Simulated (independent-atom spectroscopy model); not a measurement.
# Electron backscattering and penetration of SrFe₂P₂

Material: SrFe₂P₂, density 5.327 g/cm³ (from a DFT-relaxed cell). Monte Carlo simulation with 6000 electron tracks, free-atom Dirac elastic cross sections and the Joy-Luo stopping power; no straggling, secondaries or channelling.

Beam tilt 30° from the normal.

```
beam (keV)  backscatter coefficient  mean exit energy / beam energy  depth holding 99 % of tracks (nm)  median deposition depth (nm)  radius holding 90 % of exits (nm)
         5                     0.32                            0.69                                170                            52                                 98
         7                     0.34                            0.70                                290                            88                                170
        25                     0.33                            0.70                               2400                           730                               1400
```

Run: 1.2 s of CPU time on 1 thread of Intel(R) Xeon(R) Processor @ 2.60GHz (shared host), peak memory 0.87 GiB.
